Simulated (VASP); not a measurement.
# K2S in VASP: work function with PBE

Aim: the work function of K2S with PBE.

All numbers are computed with VASP 6.6.1; they aren't measurements. Logs are shortened: lines on timing, memory, paths and dates and some standing lists are left out, and cuts for length are marked.

## (1) The undisturbed slab

The cell holds a slab with vacuum, 9 atoms: a = 5.226 Å, b = 5.226 Å, c = 25.668 Å, α = 90.00°, β = 90.00°, γ = 120.00°.

## (2) Work function, PBE (the (1 1 1) slab of K2S, cut from the database cell, not relaxed)

INCAR

```
SYSTEM = K2S
PREC = Accurate ; ENCUT = 520
EDIFF = 1E-6 ; ISMEAR = 0
SIGMA = 0.05 ; LREAL = .FALSE.
LASPH = .TRUE. ; NELM = 100
ALGO = Normal ; ISIF = 2
LWAVE = .FALSE. ; LCHARG = .TRUE.
LDIPOL = .TRUE. ; IDIPOL = 3
DIPOL = 0.5 0.5 0.500 ; GGA = PE
LELF = .TRUE. ; LVHAR = .TRUE.
LVACPOTAV = .TRUE.
```

KPOINTS

```
Automatic mesh
0
G
  6 6 1
  0 0 0
```

POSCAR

```
K2S
1.0
    5.2262262197      0.0000000000      0.0000000000
   -2.6131131099      4.5260446722      0.0000000000
    0.0000000000      0.0000000000     25.6679895990
K S
6 3
Direct
    0.0000000000      0.0000000000      0.2921927318
    0.3333333333      0.6666666667      0.3753156391
    0.6666666667      0.3333333333      0.4584385464
    0.0000000000      0.0000000000      0.5415614536
    0.3333333333      0.6666666667      0.6246843609
    0.6666666667      0.3333333333      0.7078072682
    0.6666666667      0.3333333333      0.3337541854
    0.3333333333      0.6666666667      0.5000000000
    0.0000000000      0.0000000000      0.6662458146
```

Potentials or basis: VASP PAW PBE potentials, release 64 (K_sv, S).

Run with:

```bash
> cat potpaw_PBE.64/K_sv/POTCAR potpaw_PBE.64/S/POTCAR > POTCAR
> mpirun -np 1 vasp_std > vasp.out
```

OUTCAR:

```text
SYSTEM = K2S
   PREC = Accurate
   ENCUT = 520
   EDIFF = 1E-6
   ISMEAR = 0
   LREAL = .FALSE.
   LASPH = .TRUE.
   NELM = 100
   ISIF = 2
   GGA = PE

 ion  position               nearest neighbor table
   1  0.000  0.000  0.292-   7 3.20   7 3.20   7 3.20   2 3.70   2 3.70   2 3.70
   2  0.333  0.667  0.375-   8 3.20   7 3.20   7 3.20   7 3.20   3 3.70   3 3.70   1 3.70   1 3.70
                             1 3.70   3 3.70
   3  0.667  0.333  0.458-   8 3.20   8 3.20   8 3.20   7 3.20   4 3.70   4 3.70   4 3.70   2 3.70
                             2 3.70   2 3.70
   4  0.000  0.000  0.542-   8 3.20   8 3.20   8 3.20   9 3.20   3 3.70   3 3.70   3 3.70   5 3.70
                             5 3.70   5 3.70
   5  0.333  0.667  0.625-   8 3.20   9 3.20   9 3.20   9 3.20   6 3.70   6 3.70   4 3.70   4 3.70
                             4 3.70   6 3.70
   6  0.667  0.333  0.708-   9 3.20   9 3.20   9 3.20   5 3.70   5 3.70   5 3.70
   7  0.667  0.333  0.334-   1 3.20   1 3.20   1 3.20   2 3.20   2 3.20   2 3.20   3 3.20
   8  0.333  0.667  0.500-   2 3.20   5 3.20   3 3.20   3 3.20   4 3.20   4 3.20   4 3.20   3 3.20

   9  0.000  0.000  0.666-   6 3.20   6 3.20   6 3.20   5 3.20   5 3.20   5 3.20   4 3.20

  LATTYP: Found a hexagonal cell.
 ALAT       =     5.2262262197
 C/A-ratio  =     4.9113812759

  Lattice vectors:

 A1 = (   5.2262262197,   0.0000000000,   0.0000000000)
 A2 = (  -2.6131131099,   4.5260446722,   0.0000000000)
 A3 = (   0.0000000000,   0.0000000000,  25.6679895990)

Analysis of symmetry for initial positions (statically):
=====================================================================
 Subroutine PRICEL returns:
 Original cell was already a primitive cell.

 Routine SETGRP: Setting up the symmetry group for a
 hexagonal supercell.

 Subroutine GETGRP returns: Found 12 space group operations
 (whereof  6 operations were pure point group operations)
 out of a pool of 24 trial point group operations.

The static configuration has the point symmetry C_3v.
 The point group associated with its full space group is D_3d.

Analysis of symmetry for dynamics (positions and initial velocities):
=====================================================================
 Subroutine PRICEL returns:
 Original cell was already a primitive cell.

 Routine SETGRP: Setting up the symmetry group for a
 hexagonal supercell.

 Subroutine GETGRP returns: Found 12 space group operations
 (whereof  6 operations were pure point group operations)
 out of a pool of 24 trial point group operations.

The dynamic configuration has the point symmetry C_3v.
 The point group associated with its full space group is D_3d.

 Subroutine INISYM returns: Found 12 space group operations
 (whereof  6 operations are pure point group operations),
 and found     1 'primitive' translations

----------------------------------------------------------------------------------------

                                     Primitive cell

  volume of cell :     607.1540

  direct lattice vectors                    reciprocal lattice vectors
     5.226226220  0.000000000  0.000000000     0.191342655  0.110471733  0.000000000
    -2.613113110  4.526044672  0.000000000     0.000000000  0.220943467  0.000000000
     0.000000000  0.000000000 25.667989599     0.000000000  0.000000000  0.038959031

  length of vectors
     5.226226220  5.226226220 25.667989599     0.220943467  0.220943467  0.038959031

  position of ions in fractional coordinates (direct lattice)
     0.000000000  0.000000000  0.292192732
     0.333333333  0.666666667  0.375315639
     0.666666667  0.333333333  0.458438546
     0.000000000  0.000000000  0.541561454
     0.333333333  0.666666667  0.624684361
     0.666666667  0.333333333  0.707807268
     0.666666667  0.333333333  0.333754185
     0.333333333  0.666666667  0.500000000
     0.000000000  0.000000000  0.666245815

  ion indices of the primitive-cell ions
   primitive index   ion index
                 1           1
                 2           2
                 3           3
                 4           4
                 5           5
                 6           6
                 7           7
                 8           8
                 9           9

----------------------------------------------------------------------------------------

 KPOINTS: Automatic mesh

Automatic generation of k-mesh.
 Grid dimensions read from file:
 generate k-points for:    6    6    1

 Generating k-lattice:

  Cartesian coordinates                     Fractional coordinates (reciprocal lattice)
     0.031890442  0.018411956  0.000000000     0.166666667  0.000000000  0.000000000
     0.000000000  0.036823911  0.000000000     0.000000000  0.166666667  0.000000000
     0.000000000  0.000000000  0.038959031     0.000000000  0.000000000  1.000000000

  Length of vectors
     0.036823911  0.036823911  0.038959031

  Shift w.r.t. Gamma in fractional coordinates (k-lattice)
     0.000000000  0.000000000  0.000000000

 Subroutine IBZKPT returns following result:
 ===========================================

 Found      7 irreducible k-points:

 Following reciprocal coordinates:
            Coordinates               Weight
  0.000000  0.000000  0.000000      1.000000
  0.166667  0.000000  0.000000      6.000000
  0.333333  0.000000  0.000000      6.000000
  0.500000  0.000000  0.000000      3.000000
  0.166667  0.166667  0.000000      6.000000
  0.333333  0.166667  0.000000     12.000000
  0.333333  0.333333  0.000000      2.000000
   k-points           NKPTS =      7   k-points in BZ     NKDIM =      7   number of bands    NBANDS=     43
   number of dos      NEDOS =    301   number of ions     NIONS =      9
   total plane-waves  NPLWV = 307200
   dimension x,y,z NGX =    40 NGY =   40 NGZ =  192
   dimension x,y,z NGXF=    80 NGYF=   80 NGZF=  384
   ions per type =               6   3
   NGX,Y,Z   is equivalent  to a cutoff of  12.72, 12.72, 12.44 a.u.
   NGXF,Y,Z  is equivalent  to a cutoff of  25.45, 25.45, 24.87 a.u.
 SYSTEM =  K2S
   PREC   = accura    normal or accurate (medium, high low for compatibility)
   ISTART =      0    job   : 0-new  1-cont  2-samecut
   ICHARG =      2    charge: 1-file 2-atom 10-const
   ISPIN  =      1    spin polarized calculation?
   LNONCOLLINEAR =      F non collinear calculations
   LSORBIT =      F    spin-orbit coupling
   LASPH  =      T    aspherical Exc in radial PAW
   ENCUT  =  520.0 eV  38.22 Ry    6.18 a.u.   9.72  9.72 47.73*2*pi/ulx,y,z
   NELM   =    100;   NELMIN=  2; NELMDL= -5     # of ELM steps
   EDIFF  = 0.1E-05   stopping-criterion for ELM
   LREAL  =      F    real-space projection
   EDIFFG = 0.1E-04   stopping-criterion for IOM
   NSW    =      0    number of steps for IOM
   IBRION =     -1    ionic relax: 0-MD 1-quasi-New 2-CG
   NFREE  =      0    steps in history (QN), initial steepest desc. (CG)
   ISIF   =      2    stress and relaxation
   ISYM   =      2    0-nonsym 1-usesym 2-fastsym
   POTIM  = 0.5000    time-step for ionic-motion
   TEBEG  =    0.0;   TEEND  =   0.0 temperature during run
   PSTRESS=    0.0 pullay stress
   NELECT =      72.0000    total number of electrons
   NUPDOWN=      -1.0000    fix difference up-down
   EMIN   =  10.00;   EMAX   =-10.00  energy-range for DOS
   EFERMI =   0.00;   METHOD = LEGACY
   ISMEAR =     0;   SIGMA  =   0.05  broadening in eV -4-tet -1-fermi 0-gaus
   EFERMI_NEDOS =   21; number of points for ismear=-14 and -15
   IALGO  =     38    algorithm
   IMIX   =      4    mixing-type and parameters
     AMIX     =   0.40;   BMIX     =  1.00
     AMIX_MAG =   1.60;   BMIX_MAG =  1.00
  volume/ion in A,a.u.               =      67.46       455.25
  Fermi-wavevector in a.u.,A,eV,Ry     =   0.804302  1.519911  8.801641  0.646902
  Thomas-Fermi vector in A             =   1.912333
   LORBIT       =      0    0 simple, 1 ext, 2 COOP (PROOUT), +10 PAW based schemes
   GGA     = PE    functional components
   LHFCALC =     F    Hartree Fock is set to
   AEXX    =    0.0000 exact exchange contribution
   IVDW    =     0    specifies the selected vdW correction
   LEPSILON=     F    determine dielectric tensor
   LRPA    =     F    only Hartree local field effects (RPA)
 non-spin polarized calculation
 Gauss-broadening in eV      SIGMA  =   0.05
  energy-cutoff  :      520.00
  volume of cell :      607.15
 maximum number of plane-waves:     16406
 NGX is ok and might be reduce to    40
   NGX = 19   NGY = 19   NGZ = 95

 number of electron      71.9999999 magnetization

 dipolmoment           0.000000      0.000000     -0.000001 electrons x Angstroem

 Free energy of the ion-electron system (eV)
  ---------------------------------------------------
  ext. energy  EPLUGINS =         0.00000000
  ---------------------------------------------------
  free energy    TOTEN  =       -27.75344396 eV

  energy without entropy =      -27.75344396  energy(sigma->0) =      -27.75344396

 E-fermi :  -1.4923     XC(G=0):  -4.1229

 val. band max:       -1.7289908611   @ k =   0.3333   0.3333   0.0000
 cond. band min:       0.3459070004   @ k =   0.0000   0.0000   0.0000
 fundamental gap:      2.0748978615
 Fermi energy:        -1.4922802141

 k-point     1 :       0.0000    0.0000    0.0000
  band No.  band energies     occupation
      1     -31.4765      2.00000
      2     -31.4765      2.00000
      3     -30.9286      2.00000
      4     -30.9158      2.00000
      5     -30.8861      2.00000
      6     -30.8568      2.00000
[... 35 lines left out ...]
     42       2.9670      0.00000
     43       3.0026      0.00000

 k-point     2 :       0.1667    0.0000    0.0000
  band No.  band energies     occupation
      1     -31.4761      2.00000
      2     -31.4761      2.00000
      3     -30.9248      2.00000
      4     -30.9144      2.00000
      5     -30.8872      2.00000
      6     -30.8604      2.00000
[... 222 lines left out ...]
 k-point     7 :       0.3333    0.3333    0.0000
  band No.  band energies     occupation
      1     -31.4750      2.00000
      2     -31.4749      2.00000
      3     -30.9072      2.00000
      4     -30.9072      2.00000
      5     -30.8855      2.00000
      6     -30.8855      2.00000
[... 35 lines left out ...]
     42       2.6855      0.00000
     43       2.9618      0.00000

------------------------ aborting loop because EDIFF is reached ----------------------------------------

  FORCE on cell =-STRESS in cart. coord.  units (eV):
  Direction    XX          YY          ZZ          XY          YZ          ZX
  --------------------------------------------------------------------------------------
  -------------------------------------------------------------------------------------
  Total       -0.4324213     -0.4324213      0.8393522      0.0000000      0.0000000      0.0000000
  in kB       -1.1410871     -1.1410871      2.2149091      0.0000000      0.0000000      0.0000000
  external PRESSURE =      -0.0224217 kB  Pullay stress =       0.0000000 kB

 VOLUME and BASIS-vectors are now :
 -----------------------------------------------------------------------------
  energy-cutoff  :      520.00
  volume of cell :      607.15
      direct lattice vectors                 reciprocal lattice vectors
     5.226226220  0.000000000  0.000000000     0.191342655  0.110471733  0.000000000
    -2.613113110  4.526044672  0.000000000     0.000000000  0.220943467  0.000000000
     0.000000000  0.000000000 25.667989599     0.000000000  0.000000000  0.038959031

 POSITION                                       TOTAL-FORCE (eV/Angst)
 -----------------------------------------------------------------------------------
      0.00000      0.00000      7.50000         0.000000     -0.000000     -0.012454
     -0.00000      3.01736      9.63360         0.000000     -0.000000      0.024962
      2.61311      1.50868     11.76720         0.000000     -0.000000      0.005610
      0.00000      0.00000     13.90079        -0.000000      0.000000     -0.005610
     -0.00000      3.01736     16.03439        -0.000000      0.000000     -0.024962
      2.61311      1.50868     18.16799        -0.000000      0.000000      0.012454
      2.61311      1.50868      8.56680         0.000000     -0.000000     -0.110158
     -0.00000      3.01736     12.83399        -0.000000     -0.000000      0.000000
      0.00000      0.00000     17.10119        -0.000000     -0.000000      0.110158
 -----------------------------------------------------------------------------------
    total drift:                               -0.000000     -0.000000     -0.000037

  FREE ENERGIE OF THE ION-ELECTRON SYSTEM (eV)
  ---------------------------------------------------
  free  energy   TOTEN  =       -27.7534439612 eV

  energy  without entropy=      -27.7534439612  energy(sigma->0) =      -27.75344396

 vacuum level on the upper side and lower side of the slab         1.406         1.406
```

It took 3.4 min on 1 thread of Intel Xeon 6975P-C (Granite Rapids), shared host; peak memory 0.67 GiB.

Results:

```yaml
Free_energy: -27.7534 eV
Largest_force: 0.110 eV/Å
Band_gap_on_the_k_mesh: 2.07 eV, indirect (least direct gap 2.16 eV)
Ionisation_potential_of_the_upper_face: 3.14 eV
```

Forces on the atoms (eV/Å):
```
K    0.000  0.000 -0.012
K    0.000  0.000  0.025
K    0.000  0.000  0.006
K    0.000  0.000 -0.006
K    0.000  0.000 -0.025
K    0.000  0.000  0.012
S    0.000  0.000 -0.110
S    0.000  0.000  0.000
S    0.000  0.000  0.110
```
